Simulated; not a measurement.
# GaN (P6_3mc): settings compared, part 2 of 3

Earlier steps stand in the parts before.

**4. Band structure, RPBE**

File input.yaml:

```yaml
crystal:
  lattice:
    - [3.18, 0.0, 0.0]
    - [-1.59, 2.753960784, 0.0]
    - [0.0, 0.0, 5.166]
  atoms:
    - { symbol: Ga, position: [0.6666666667, 0.3333333333, 0.5] }
    - { symbol: Ga, position: [0.3333333333, 0.6666666667, 0.0] }
    - { symbol: "N", position: [0.6666666667, 0.3333333333, 0.875] }
    - { symbol: "N", position: [0.3333333333, 0.6666666667, 0.375] }
hamiltonian:
  xc: rpbe
  pseudopotentials: { kind: paw }
kpoints:
  mp_grid: { grid: [10, 10, 5] }
  band_path:
    path:
      - [[0.0, 0.0, 0.0], [0.5, 0.0, 0.0], [0.3333333333, 0.3333333333, 0.0], [0.0, 0.0, 0.0], [0.0, 0.0, 0.5], [0.5, 0.0, 0.5], [0.3333333333, 0.3333333333, 0.5], [0.0, 0.0, 0.5]]
      - [[0.5, 0.0, 0.5], [0.5, 0.0, 0.0]]
      - [[0.3333333333, 0.3333333333, 0.0], [0.3333333333, 0.3333333333, 0.5]]
    npoints: 14
scf:
  occupations: { method: fermi_dirac, width: 0.05 }
  n_extra_bands: 10
output:
  forces: true
  stress: true
  eigenvalues: true
  fatbands: false
```

Potentials or basis: built-in PAW.

Started as:

```console
$ dft run input.yaml --threads 2 --pin off --max-ram 5632MiB --backend cpu --events-out ev --progress --plain --runs-dir out
```

What it wrote:

```text
Warning: RAYON_NUM_THREADS=2 ignored (pool sized by the plan → 2); use --threads N
scf.n_extra_bands = 10 over 18 filled bands (N_el = 36.0): the run solves 28 bands
Engine: dft, x86_64-unknown-linux-gnu
Pseudopotentials: kind: paw
Pseudopotential: Ga, paw, valence charge 13, recommended cutoff 420 eV (normal), Ga.paw
Pseudopotential: N, paw, valence charge 5, recommended cutoff 420 eV (normal), N.paw
Functional definition: RPBE
  parameter kappa = 0.804
  parameter beta = 0.06672455060314922
  exchange = rpbe_x(kappa = kappa, mu = beta*pi^2/3)
  correlation = pbe_c(beta = beta)
Crystal: 4 atoms, lattice volume = 45.242 Å³
Basis set: ecut = 420 eV, 881 PW (Γ), exchange–correlation on 48×48×72 points (8 copies of the dense FFT grid, shifted against one another)
Bands: 28, of which v1, the nominal top of the filled ones, is band 18 counted from 1 (17 counted from 0)
Symmetry: 12 space group operations
Space group: P63mc (ITA 186), of the structure as read, at distance tolerance 3.6e-5 Å
k-points: 42 of 500 (time reversal used)
Non-local potential: Ga, projectors of the file, l = 0: 2, l = 1: 2, l = 2: 3, l = 3: 1
Non-local potential: N, projectors of the file, l = 0: 2, l = 1: 2, l = 2: 1
PAW form: soft (Blöchl's): semilocal exchange-correlation on the pseudo side does not see the compensation charge
PAW frozen core: Ga, regenerated for the run's functional, and the local potential with it (the file was generated under x = pbe(κ = 0.804, μ = 0.2195149727645171), c = pbe(β = 0.06672455060314922))
PAW frozen core: N, regenerated for the run's functional, and the local potential with it (the file was generated under x = pbe(κ = 0.804, μ = 0.2195149727645171), c = pbe(β = 0.06672455060314922))
PAW one-centre angular grid: Ga, 590 points (default); XC on 64 Gauss nodes
PAW one-centre angular grid: N, 110 points (default); XC on 64 Gauss nodes
Initial density: superposition of atomic densities (neutral atoms: chi_scale 0, normalization atom), corrected by the library's trained network
Initial wavefunctions: pseudopotential atomic-orbital guess
Functional: x = rpbe, c = pbe(β = 0.06672455060314922)
SCF iter   1: F=—  HF=-8349.816480 eV  |F-HF|=—  |Δ(HF+E_count)|=         —  Δρ=3.83e-3  dr2=3.09e-3  ethr=1.77e-3  ⟨swp⟩=5.0  Hψ=4798  notcnv=0  defer=11
preconditioner: auto → Resta (q_TF=auto, 2.626 Å⁻¹)  ε∞=3.7  [insulator: Δε(μ)=2.017 eV  Ē_g=20.225 eV  σ=0.050 eV  W_gap=1.00  n_scr=22 (ndim 8)  ℏωp=33.1 eV  f_vac=0.008  D(μ)=0.00/eV (n_scr^D=0)  ε∞_Penn≈3.7]
SCF iter   2: F=—  HF=-8349.815847 eV  |F-HF|=—  |Δ(HF+E_count)|=   6.33e-4  Δρ=1.63e-3  dr2=1.03e-3  ethr=8.58e-6  ⟨swp⟩=2.0  Hψ=2249  notcnv=0  defer=68
SCF iter   3: F=—  HF=-8349.815799 eV  |F-HF|=—  |Δ(HF+E_count)|=   4.78e-5  Δρ=1.01e-3  dr2=3.61e-4  ethr=2.85e-6  ⟨swp⟩=2.0  Hψ=1721  notcnv=0  defer=68
SCF iter   4: F=—  HF=-8349.815818 eV  |F-HF|=—  |Δ(HF+E_count)|=   1.88e-5  Δρ=1.07e-4  dr2=3.62e-6  ethr=1.00e-6  ⟨swp⟩=2.2  Hψ=1406  notcnv=0  defer=68
SCF iter   5: F=—  HF=-8349.815813 eV  |F-HF|=—  |Δ(HF+E_count)|=   5.24e-6  Δρ=2.11e-5  dr2=2.39e-7  ethr=1.00e-8  ⟨swp⟩=2.0  Hψ=1797  notcnv=0  defer=68
SCF iter   6: F=-8349.815813 eV  HF=-8349.815813 eV  |F-HF|=2.72e-8  |Δ(HF+E_count)|=   4.90e-7  Δρ=6.02e-6  dr2=1.85e-8  ethr=2.78e-10  ⟨swp⟩=7.4  Hψ=5568  notcnv=0
SCF 1 converged in 6 iterations: F = -8349.815813 eV  dr2 = 1.85e-8
NSCF: frozen V_eff on 129 k-points
SCF converged after 6 iterations
Free energy (F): -8349.815813 eV
Harris-Foulkes:  -8349.815813 eV  (|F-HF|=2.72e-8)
Internal energy: -8349.815813 eV  (E = F + TS)
E sigma→0 (E₀):  -8349.815813 eV
Fermi energy:    11.029805 eV
--- Per-component energies (eV) ---
  E_band       = -0.283079
  E_kinetic    = 495.616192
  E_local      = -3888.534605  (includes V_loc(G=0)·N_el)
  E_nonlocal   = 947.189111
  E_hartree    = 1792.865551
  E_xc         = -258.484231
  E_vxc        = -268.687529  (∫ρ·V_xc dr)
  E_paw        = -4254.356447  (= ΣΔE_a)
  E_vpaw       = -871.590923  (= ΣTr[D̂ρ^β])
  E_aug_tail   = 0.000064  (compensation charges beyond the density's cutoff)
  E_ewald      = -3183.826728
  E_core_change = -0.284721  (= ΣΔE_core)
  E_smearing   = -0.000000  (= −TS)
  E_closure    = -0.000000  (closes the sum)
  Σ components = -8349.815813   (vs F -8349.815813, Δ=0.00e0)
--- Forces (eV/Å), atoms counted from 1 ---
  atom   1  Ga     0.00000000    -0.00000000    -0.14230530
  atom   2  Ga     0.00000000     0.00000000    -0.14230530
  atom   3  N      0.00000000    -0.00000000     0.14229698
  atom   4  N      0.00000000     0.00000000     0.14229698
  max |Σ_I F_I| component: 1.66e-5 eV/Å
--- Stress (GPa, compression-positive) ---
       10.813096       0.000000       0.000000
        0.000000      10.813096       0.000000
        0.000000       0.000000      12.923627
  P = ⅓ Tr σ = 11.5166 GPa (115.166 kbar)
--- Band table (eV; the first three rows and the last of 42) ---
  k-point 0: bands = ["-6.1170", "-5.1787", "-3.5065", "-3.4856", "-3.4856", "-3.4215", "-3.4215", "-3.2294", "-3.2294", "-3.1282", "-3.1282", "-1.8974", "2.8811", "8.9310", "8.9310", "9.9316", "9.9892", "9.9892", "11.9973", "14.3603", "19.3423", "19.9939", "19.9939", "20.9190", "21.8260", "21.8260", "24.7034", "25.6665"]
  k-point 1: bands = ["-6.0009", "-5.2273", "-3.4833", "-3.4833", "-3.4730", "-3.4312", "-3.4312", "-3.2162", "-3.2162", "-3.1347", "-3.1347", "-2.2826", "3.5944", "8.8667", "9.0275", "9.0275", "9.8837", "9.8837", "12.8764", "14.4340", "19.0717", "20.0402", "20.0402", "20.0439", "21.4685", "21.4685", "25.1081", "26.2076"]
  k-point 2: bands = ["-5.7091", "-5.4033", "-3.4730", "-3.4730", "-3.4530", "-3.4530", "-3.3202", "-3.1857", "-3.1857", "-3.1547", "-3.1547", "-2.9205", "5.1980", "7.0716", "9.2843", "9.2843", "9.6115", "9.6115", "13.9973", "14.4845", "18.6303", "18.8802", "20.2770", "20.2770", "20.7970", "20.7970", "25.9402", "27.0455"]
  k-point 41: bands = ["-5.0297", "-5.0116", "-3.3922", "-3.3707", "-3.3569", "-3.3056", "-3.2186", "-3.2162", "-3.1797", "-3.1706", "-1.5905", "-1.4715", "3.8113", "3.9390", "5.6011", "6.3410", "8.1834", "8.4784", "16.3843", "16.4093", "17.4132", "17.9349", "19.0656", "19.2586", "23.1473", "23.8428", "24.4895", "25.2200"]
```

bands.tsv:

```text
[... 149 lines left out ...]
8.014146	-16.041055	-16.041055	-14.395857	-14.395857	-14.393652	-14.362048	-14.238360	-14.237890	-14.214568	-14.214568	-12.509358	-12.509358	-7.201428	-7.201428	-5.377475	-5.099120	-2.559113	-2.559113	5.536294	5.536294	6.185316	6.555564	8.143456	8.143456	12.872930	13.285372	13.285372	13.298185
8.057583	-16.040443	-16.040443	-14.396615	-14.396615	-14.377704	-14.377704	-14.238383	-14.238383	-14.214166	-14.214166	-12.509218	-12.509218	-7.209110	-7.209110	-5.240477	-5.240477	-2.541202	-2.541202	5.515998	5.515998	6.377425	6.377425	8.140355	8.140355	13.069716	13.069716	13.298561	13.298561
```

Wall time 13 s (2 threads of Intel Xeon at 2.50GHz (Skylake/Cascade Lake), shared host); peak memory 0.39 GiB.

Results:

```
Free energy             : -8349.8158 eV
Pressure                : 11.5 GPa
Largest force           : 0.142 eV/Å
Band gap on the k mesh  : 2.01 eV, direct
Band gap along the path : 2.01 eV, direct
```

Forces on the atoms (eV/Å):
```
Ga   0.000  0.000 -0.142
Ga   0.000  0.000 -0.142
N    0.000  0.000  0.142
N    0.000  0.000  0.142
```

Stress tensor (GPa, compression positive):
```
10.81  0.00  0.00
 0.00 10.81  0.00
 0.00  0.00 12.92
```

Levels at the corners of the path, in eV from the valence-band top:
```
point  band 15  band 16  band 17  band 18  band 19  band 20  band 21  band 22
    Γ    -1.06    -0.06     0.00     0.00     2.01     4.37     9.35    10.00
    M    -4.25    -2.77    -2.25    -0.98     5.17     5.67     6.16     8.76
    K    -5.31    -3.03    -3.03    -2.70     5.22     7.95     7.95     8.53
    Γ    -1.06    -0.06     0.00     0.00     2.01     4.37     9.35    10.00
    A    -0.54    -0.54    -0.54    -0.54     4.35     4.35     8.63     8.63
    L    -1.95    -1.95    -1.92    -1.92     4.50     4.50     7.92     7.92
    H    -4.20    -4.20    -1.50    -1.50     6.56     6.56     7.42     7.42
    A    -0.54    -0.54    -0.54    -0.54     4.35     4.35     8.63     8.63
    L    -1.95    -1.95    -1.92    -1.92     4.50     4.50     7.92     7.92
    M    -4.25    -2.77    -2.25    -0.98     5.17     5.67     6.16     8.76
    K    -5.31    -3.03    -3.03    -2.70     5.22     7.95     7.95     8.53
    H    -4.20    -4.20    -1.50    -1.50     6.56     6.56     7.42     7.42
```

Caveat: the pressure holds a Pulay correction of +0.5 GPa for the finite cutoff; the PAW data sets come from PBE, with cores solved anew for the run's functional, which leaves a small shift of forces and pressure.

(Continued in part 3 of 3.)
